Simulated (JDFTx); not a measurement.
# B2W (P1) in JDFTx: single point with PBEsol

Aim: the single point of B2W with PBEsol.

All numbers are computed with JDFTx 1.7.0 (patched build); they aren't measurements. Logs are shortened: lines on timing, memory, paths and dates and some standing lists are left out, and cuts for length are marked. The log counts tension as positive stress, the text compression.

## (1) The cell of the first run

The typed cell holds 12 atoms: a = 2.983 Å, b = 2.983 Å, c = 13.879 Å, α = 90.00°, β = 90.00°, γ = 120.00°.

## (2) Single point, PBEsol (atoms moved at random, drawn with an rms of 0.05 Å)

File B2W.in:

```
lattice \
    5.6372420024    -2.8186210012     0.0000000000 \
    0.0000000000     4.8819947813     0.0000000000 \
    0.0000000000     0.0000000000    26.2275088837
coords-type Lattice
ion W      0.6608420000     0.3387590000     0.8625650000 1
ion W      0.3218390000     0.6657430000     0.3645750000 1
ion W      0.6669470000     0.3278560000     0.6407860000 1
ion W      0.3417700000     0.6666210000     0.1360690000 1
ion B      0.0081660000     0.0125110000     0.7503390000 1
ion B     -0.0034740000    -0.0037810000     0.2519880000 1
ion B      0.6493630000     0.3302490000     0.2490300000 1
ion B      0.3351020000     0.6704840000     0.7488000000 1
ion B      0.6305870000     0.3110580000     0.0241470000 1
ion B      0.3076080000     0.6582500000     0.5260020000 1
ion B      0.6570370000     0.3257150000     0.4737070000 1
ion B      0.3150530000     0.6549600000     0.9747460000 1

ion-species pseudo/W.upf
ion-species pseudo/B.upf
elec-cutoff 38 304
elec-ex-corr gga-PBEsol
kpoint-folding 10 10 2
elec-smearing Fermi 0.0018374661
elec-n-bands 50
electronic-SCF nIterations 100 energyDiffThreshold 1e-09
electronic-minimize nIterations 30 energyDiffThreshold 1e-7
converge-empty-states yes
forces-output-coords Cartesian

dump-name run.$VAR
dump End Ecomponents EigStats BandEigs Kpoints Forces Stress ElecDensity Dtot KEdensity
```

Potentials or basis: PseudoDojo-SR-PBEsol-0.4.1-standard with smoothed tails.

Command:

```bash
jdftx -c 1 -i B2W.in -o B2W.out
```

The program printed:

```text
*************** JDFTx 1.7.0 (patched build) ***************

Input parsed successfully to the following command list (including defaults):
[... the input with its defaults ...]

---------- Setting up symmetries ----------

Found 24 point-group symmetries of the bravais lattice
Found 1 space-group symmetries with basis
Applied RMS atom displacement 0 bohrs to make symmetries exact.

---------- Initializing the Grid ----------
R =
[      5.63724     -2.81862            0  ]
[            0      4.88199            0  ]
[            0            0      26.2275  ]
unit cell volume = 721.807
G =
[    1.11458   0.643506         -0  ]
[          0    1.28701          0  ]
[          0         -0   0.239565  ]
Minimum fftbox size, Smin = [  48  48  208  ]
Chosen fftbox size, S = [  48  48  210  ]

---------- Initializing tighter grid for wavefunction operations ----------
R =
[      5.63724     -2.81862            0  ]
[            0      4.88199            0  ]
[            0            0      26.2275  ]
unit cell volume = 721.807
G =
[    1.11458   0.643506         -0  ]
[          0    1.28701          0  ]
[          0         -0   0.239565  ]
Minimum fftbox size, Smin = [  32  32  148  ]
Chosen fftbox size, S = [  32  32  150  ]

---------- Exchange Correlation functional ----------
Initalized PBEsol GGA exchange.
Initalized PBEsol GGA correlation.

---------- Setting up pseudopotentials ----------
Width of ionic core gaussian charges (only for fluid interactions / plotting) set to 0

Reading pseudopotential file 'pseudo/W.upf':
  'W' pseudopotential, 'PBESOL' functional
  Generated using ONCVPSP code by D. R. Hamann
  14 valence electrons, 4 orbitals, 8 projectors, 1001 radial grid points, with lMax = 3
    5S    l: 0   occupation:  2.0   eigenvalue: -2.907164
    5P    l: 1   occupation:  6.0   eigenvalue: -1.588366
    5D    l: 2   occupation:  4.0   eigenvalue: -0.165815
    6S    l: 0   occupation:  2.0   eigenvalue: -0.211168
  Core radius for overlap checks: 2.00 bohrs.

Reading pseudopotential file 'pseudo/B.upf':
  'B' pseudopotential, 'PBESOL' functional
  Generated using ONCVPSP code by D. R. Hamann
  3 valence electrons, 2 orbitals, 4 projectors, 1001 radial grid points, with lMax = 1
    2S    l: 0   occupation:  2.0   eigenvalue: -0.344017
    2P    l: 1   occupation:  1.0   eigenvalue: -0.130657
  Core radius for overlap checks: 1.18 bohrs.

Initialized 2 species with 12 total atoms.

Folded 1 k-points by 10x10x2 to 200 k-points.

---------- Setting up k-points, bands, fillings ----------
Adding inversion symmetry to k-mesh for non-inversion-symmetric unit cell.
Reduced to 104 k-points under symmetry.
Computing the number of bands and number of electrons
Calculating initial fillings.
nElectrons:  80.000000   nBands: 50   nStates: 104

----- Setting up reduced wavefunction bases (one per k-point) -----
average nbasis = 8074.505 , ideal nbasis = 8075.891

---------- Setting up ewald sum ----------
Optimum gaussian width for ewald sums = 2.365122 bohr.
Real space sum over 845 unit cells with max indices [  6  6  2  ]
Reciprocal space sum over 4477 terms with max indices [  5  5  18  ]

---------- Allocating electronic variables ----------
Initializing wave functions:  linear combination of atomic orbitals
W pseudo-atom occupations:   s ( 2 2 )  p ( 6 )  d ( 4 )
B pseudo-atom occupations:   s ( 2 )  p ( 1 )
	FillingsUpdate:  mu: +0.676974209  nElectrons: 80.000000
LCAOMinimize: Iter:   0  F: -298.6071241155061671  |grad|_K:  1.964e-03  alpha:  1.000e+00
	FillingsUpdate:  mu: +0.691212615  nElectrons: 80.000000
LCAOMinimize: Iter:   1  F: -298.8131115499326711  |grad|_K:  2.029e-03  alpha:  1.515e-01  linmin: -3.953e-02  cgtest:  2.122e-01
	FillingsUpdate:  mu: +0.716975049  nElectrons: 80.000000
[... 20 lines of inner loops ...]
LCAOMinimize: Iter:  11  F: -298.9254684641057906  |grad|_K:  3.681e-06  alpha:  6.411e-02  linmin: -3.081e-06  cgtest: -7.353e-04
	FillingsUpdate:  mu: +0.734093053  nElectrons: 80.000000
LCAOMinimize: Iter:  12  F: -298.9254690707518307  |grad|_K:  1.677e-06  alpha:  1.615e-01  linmin: -1.254e-04  cgtest:  1.848e-03
LCAOMinimize: Converged (|Delta F|<1.000000e-06 for 2 iters).

-------- Electronic minimization -----------
Will mix electronic density at each iteration.
	FillingsUpdate:  mu: +0.734093062  nElectrons: 80.000000
	FillingsUpdate:  mu: +0.720806498  nElectrons: 80.000000
SCF: Cycle:  0   F: -299.247625303936388   dF: -3.222e-01   |Residual|: 1.132e-01   |deigs|: 9.008e-03
	FillingsUpdate:  mu: +0.716142106  nElectrons: 80.000000
SCF: Cycle:  1   F: -299.267802165350304   dF: -2.018e-02   |Residual|: 6.061e-02   |deigs|: 8.313e-03
	FillingsUpdate:  mu: +0.713511855  nElectrons: 80.000000
SCF: Cycle:  2   F: -299.270961261032426   dF: -3.159e-03   |Residual|: 1.372e-02   |deigs|: 5.302e-03
	FillingsUpdate:  mu: +0.714440082  nElectrons: 80.000000
SCF: Cycle:  3   F: -299.271183511468678   dF: -2.223e-04   |Residual|: 7.159e-03   |deigs|: 1.676e-03
	FillingsUpdate:  mu: +0.714466885  nElectrons: 80.000000
SCF: Cycle:  4   F: -299.271593039606500   dF: -4.095e-04   |Residual|: 3.230e-03   |deigs|: 2.924e-04
	FillingsUpdate:  mu: +0.714186526  nElectrons: 80.000000
SCF: Cycle:  5   F: -299.271603323362058   dF: -1.028e-05   |Residual|: 1.868e-03   |deigs|: 5.045e-04
	FillingsUpdate:  mu: +0.714309589  nElectrons: 80.000000
SCF: Cycle:  6   F: -299.271610406453419   dF: -7.083e-06   |Residual|: 5.744e-04   |deigs|: 2.165e-04
	FillingsUpdate:  mu: +0.714364061  nElectrons: 80.000000
SCF: Cycle:  7   F: -299.271611631269877   dF: -1.225e-06   |Residual|: 2.000e-04   |deigs|: 9.340e-05
	FillingsUpdate:  mu: +0.714357374  nElectrons: 80.000000
SCF: Cycle:  8   F: -299.271612306848340   dF: -6.756e-07   |Residual|: 1.307e-04   |deigs|: 2.771e-05
	FillingsUpdate:  mu: +0.714345324  nElectrons: 80.000000
SCF: Cycle:  9   F: -299.271612602356868   dF: -2.955e-07   |Residual|: 5.396e-05   |deigs|: 3.170e-05
	FillingsUpdate:  mu: +0.714346131  nElectrons: 80.000000
SCF: Cycle: 10   F: -299.271612756463242   dF: -1.541e-07   |Residual|: 2.803e-05   |deigs|: 3.550e-05
	FillingsUpdate:  mu: +0.714343478  nElectrons: 80.000000
SCF: Cycle: 11   F: -299.271612820993823   dF: -6.453e-08   |Residual|: 1.393e-05   |deigs|: 2.942e-05
	FillingsUpdate:  mu: +0.714343402  nElectrons: 80.000000
SCF: Cycle: 12   F: -299.271612852040391   dF: -3.105e-08   |Residual|: 1.069e-05   |deigs|: 2.849e-05
	FillingsUpdate:  mu: +0.714344081  nElectrons: 80.000000
SCF: Cycle: 13   F: -299.271612868971772   dF: -1.693e-08   |Residual|: 3.017e-06   |deigs|: 3.752e-05
	FillingsUpdate:  mu: +0.714343924  nElectrons: 80.000000
SCF: Cycle: 14   F: -299.271612876249321   dF: -7.278e-09   |Residual|: 3.301e-06   |deigs|: 2.863e-05
	FillingsUpdate:  mu: +0.714343612  nElectrons: 80.000000
SCF: Cycle: 15   F: -299.271612880987789   dF: -4.738e-09   |Residual|: 2.883e-06   |deigs|: 3.990e-05
	FillingsUpdate:  mu: +0.714343698  nElectrons: 80.000000
SCF: Cycle: 16   F: -299.271612882818488   dF: -1.831e-09   |Residual|: 1.863e-06   |deigs|: 2.919e-05
	FillingsUpdate:  mu: +0.714343666  nElectrons: 80.000000
SCF: Cycle: 17   F: -299.271612883916418   dF: -1.098e-09   |Residual|: 1.796e-06   |deigs|: 2.824e-05
	FillingsUpdate:  mu: +0.714343616  nElectrons: 80.000000
SCF: Cycle: 18   F: -299.271612884428635   dF: -5.122e-10   |Residual|: 6.646e-07   |deigs|: 3.358e-05
	FillingsUpdate:  mu: +0.714343592  nElectrons: 80.000000
SCF: Cycle: 19   F: -299.271612884760998   dF: -3.324e-10   |Residual|: 5.608e-07   |deigs|: 2.985e-05
SCF: Converged (|Delta E|<1.000000e-09 for 2 iters).

Setting wave functions to eigenvectors of Hamiltonian
Converging empty states (this may take a while):
EmptyStates: None of the convergence criteria satisfied.
|deigs|: 3.529e-04

# Stress tensor in Cartesian coordinates [Eh/a0^3]:
[ -0.000289133 -9.93354e-06 -6.86978e-06  ]
[ -9.93354e-06 -0.000292253  6.13939e-06  ]
[ -6.86978e-06  6.13939e-06 -0.000108969  ]

# Ionic positions in lattice coordinates:
ion W   0.660842000000000   0.338759000000000   0.862565000000000 1
ion W   0.321839000000000   0.665743000000000   0.364575000000000 1
ion W   0.666947000000000   0.327856000000000   0.640786000000000 1
ion W   0.341770000000000   0.666621000000000   0.136069000000000 1
ion B   0.008166000000000   0.012511000000000   0.750339000000000 1
ion B  -0.003474000000000  -0.003781000000000   0.251988000000000 1
ion B   0.649363000000000   0.330249000000000   0.249030000000000 1
ion B   0.335102000000000   0.670484000000000   0.748800000000000 1
ion B   0.630587000000000   0.311058000000000   0.024147000000000 1
ion B   0.307608000000000   0.658250000000000   0.526002000000000 1
ion B   0.657037000000000   0.325715000000000   0.473707000000000 1
ion B   0.315053000000000   0.654960000000000   0.974746000000000 1

# Forces in Cartesian coordinates:
force W   0.001762874404625  -0.004821976875714   0.012007499393191 1
force W   0.000514409283325  -0.003537524692770   0.002922662659196 1
force W  -0.007634447428527   0.004985703278198  -0.039054541246244 1
force W  -0.018288062035360  -0.006425877790526  -0.004603779267857 1
force B  -0.004602418223118  -0.011913803571203   0.003375412142566 1
force B  -0.012290577695339   0.000078513552945  -0.006524305821156 1
force B   0.019910546505228   0.002116871657151   0.005158528976272 1
force B   0.001274798443138   0.004300841644866   0.009887869237165 1
force B   0.012094597837592   0.009086876290369  -0.008043115936746 1
force B   0.010329356849036   0.002743122689266  -0.006790947634500 1
force B  -0.003786452266399   0.000922338573482   0.023922726881294 1
force B   0.000713075055654   0.002464838104887   0.007738299902737 1

# Energy components:
   Eewald =     -254.5711765443815864
       EH =       44.2918212068118535
     Eloc =     -190.0973857924750803
      Enl =       50.8820199280987140
      Exc =      -76.1677384407770717
 Exc_core =       27.7018075926094838
       KE =       98.6902435642032572
-------------------------------------
     Etot =     -299.2704084859104796
       TS =        0.0012043988505130
-------------------------------------
        F =     -299.2716128847609980

IonicMinimize: Iter:   0  F: -299.271612884760998  |grad|_K:  1.083e-02
IonicMinimize: None of the convergence criteria satisfied after 0 iterations.

#--- Lowdin population analysis ---
# oxidation-state W +0.714 +0.723 +0.712 +0.719
# oxidation-state B -0.354 -0.357 -0.350 -0.342 -0.305 -0.298 -0.313 -0.304

Dumping 'run.eigStats' ...
	eMin: -2.024345 at state 1 ( [ +0.000000 +0.000000 +0.500000 ] spin 0 )
	HOMO: +0.714309 at state 52 ( [ +0.300000 +0.000000 +0.000000 ] spin 0 )
	mu  : +0.714344
	LUMO: +0.714396 at state 30 ( [ +0.100000 -0.100000 +0.000000 ] spin 0 )
	eMax: +0.898835 at state 78 ( [ +0.400000 +0.300000 +0.000000 ] spin 0 )
	HOMO-LUMO gap: +0.000087
	Optical gap  : +0.004552 at state 66 ( [ +0.300000 -0.300000 +0.000000 ] spin 0 )
WARNING: the last solve of the electrons (or of bands or displaced states from it) ended unconverged.
Done!
```

Wall time 34 min (1 thread of Intel Xeon Platinum 8488C (Sapphire Rapids), shared host); peak memory 3.3 GiB.

What came out:

```yaml
Free_energy: -8143.5955 eV
Pressure: 6.8 GPa
Largest_force: 2.062 eV/Å
Band_gap_on_the_k_mesh: none (metal or under the smearing width)
Loewdin_charges: W +0.71, +0.72; B -0.35, -0.36, -0.34, -0.30, -0.31 e
```

Forces on the atoms (eV/Å):
```
W    0.091 -0.248  0.617
W    0.026 -0.182  0.150
W   -0.393  0.256 -2.008
W   -0.940 -0.330 -0.237
B   -0.237 -0.613  0.174
B   -0.632  0.004 -0.335
B    1.024  0.109  0.265
B    0.066  0.221  0.508
B    0.622  0.467 -0.414
B    0.531  0.141 -0.349
B   -0.195  0.047  1.230
B    0.037  0.127  0.398
```

Levels at points of the mesh, in eV from the Fermi level:
| k point | band 36 | band 37 | band 38 | band 39 | band 40 | band 41 | band 42 | band 43 | band 44 | band 45 |
| --- | --- | --- | --- | --- | --- | --- | --- | --- | --- | --- |
| (0.00, 0.00, 0.00) | -1.98 | -1.72 | -1.65 | -1.50 | -0.96 | -0.61 | -0.53 | 0.36 | 0.63 | 0.81 |
| (0.00, 0.00, 0.50) | -1.82 | -1.77 | -1.63 | -1.55 | -1.04 | -0.46 | -0.31 | -0.13 | 0.04 | 0.93 |
| (0.00, 0.50, 0.00) | -2.96 | -2.81 | -2.67 | -0.32 | 1.59 | 2.11 | 2.43 | 2.53 | 2.79 | 2.88 |
| (0.00, 0.50, 0.50) | -3.08 | -2.98 | -2.90 | 0.55 | 0.62 | 1.88 | 2.12 | 2.76 | 2.84 | 3.06 |
| (0.50, 0.00, 0.00) | -2.89 | -2.72 | -2.71 | -0.33 | 1.56 | 2.09 | 2.49 | 2.53 | 2.79 | 2.89 |
| (0.50, 0.00, 0.50) | -3.06 | -3.05 | -2.73 | 0.52 | 0.63 | 1.73 | 2.27 | 2.77 | 2.84 | 3.05 |
| (0.50, 0.50, 0.00) | -2.91 | -2.85 | -2.71 | -0.32 | 1.67 | 2.04 | 2.52 | 2.57 | 2.80 | 2.89 |
| (0.50, 0.50, 0.50) | -3.07 | -2.95 | -2.90 | 0.53 | 0.60 | 1.95 | 2.19 | 2.77 | 2.86 | 3.05 |

Caveat: the empty levels aren't tightly converged. The run has no spin-orbit coupling, so splittings on W are missing.
